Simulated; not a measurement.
# Vibrational response of W3N4 at 8 GPa

Computed with DFT PBEsol, scalar-relativistic, plane waves, PAW. Plane waves to 420 eV; Γ-centred k mesh 8×8×8; Fermi-Dirac smearing of 0.15 eV. No spin polarisation. Phonons by linear response, acoustic sum rule imposed.

The cell, relaxed at 8 GPa:
```yaml
crystal:
  lattice:
    - [4.15231, 0.00000, 0.00000]
    - [0.00000, 4.15231, 0.00000]
    - [0.00000, 0.00000, 4.15231]
  atoms:
    - { symbol: W, position: [0.50000, 0.50000, 0.00000] }
    - { symbol: W, position: [0.00000, 0.50000, 0.50000] }
    - { symbol: W, position: [0.50000, 0.00000, 0.50000] }
    - { symbol: N, position: [0.50000, 0.50000, 0.50000] }
    - { symbol: N, position: [0.50000, 0.00000, 0.00000] }
    - { symbol: N, position: [0.00000, 0.50000, 0.00000] }
    - { symbol: N, position: [0.00000, 0.00000, 0.50000] }
```

In a metal, frequencies and elastic constants depend on the k mesh and the smearing, soft modes and shear constants most. Spin–orbit coupling is left out, which can shift energies with elements as heavy as these. Other phases may be more stable at this pressure.

Optical modes at Γ; i marks an imaginary frequency:
```csv
frequency (cm⁻¹),degeneracy
317i,3
100i,3
351,3
437,3
476,3
493,3
```

6 of the 18 optical modes are unstable, so the structure is a saddle point of the energy and would distort without enlarging its cell.

Cost: 1 run of about 3.9 core-minutes, on Arm Neoverse V1 (shared hosts).